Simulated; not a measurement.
A run of the program:

input.yaml

```yaml
crystal:
  lattice:
    - [-2.0689036328, 2.0689036328, 4.599825785]
    - [2.0689036328, -2.0689036328, 4.599825785]
    - [2.0689036328, 2.0689036328, -4.599825785]
  atoms:
    - { symbol: Ta, position: [0.5, 0.5, 0.0] }
    - { symbol: Al, position: [0.25, 0.75, 0.5] }
    - { symbol: Al, position: [0.75, 0.25, 0.5] }
    - { symbol: Al, position: [0.0, 0.0, 0.0] }
hamiltonian:
  xc: pbesol
  pseudopotentials: { kind: paw_fr }
magnetization:
  noncollinear: true
  spin_orbit: true
kpoints:
  mp_grid: { grid: [7, 7, 7] }
  band_path:
    path:
      - [[0.0, 0.0, 0.0], [0.0, 0.0, 0.5], [-0.1011504367, 0.1011504367, 0.5], [-0.3005752183, 0.3005752183, 0.3005752183], [0.0, 0.0, 0.0], [0.5, 0.5, -0.5], [0.3005752183, 0.6994247817, -0.3005752183], [0.0, 0.5, 0.0], [0.25, 0.25, 0.25], [0.5, 0.5, -0.1011504367], [0.5, 0.5, -0.5]]
      - [[0.0, 0.0, 0.5], [0.25, 0.25, 0.25]]
    npoints: 14
scf:
  occupations: { method: methfessel_paxton, width: 0.1 }
  n_extra_bands: 10
output:
  forces: true
  stress: true
  eigenvalues: true
  fatbands: true
```

Potentials or basis: built-in PAW.

Command:

```console
$ dft run input.yaml --threads 2 --pin off --max-ram 5632MiB --backend cpu --events-out ev --progress --plain --runs-dir out
```

Hardware: 2 threads of Arm Neoverse V1 (shared host).

Estimate the wall time of this run.

Run time: 48 s on 2 threads of Arm Neoverse V1, on a shared host, peak memory 0.65 GiB. Counts: scf iterations 7, plane waves 1555, k points 40, bands 32.
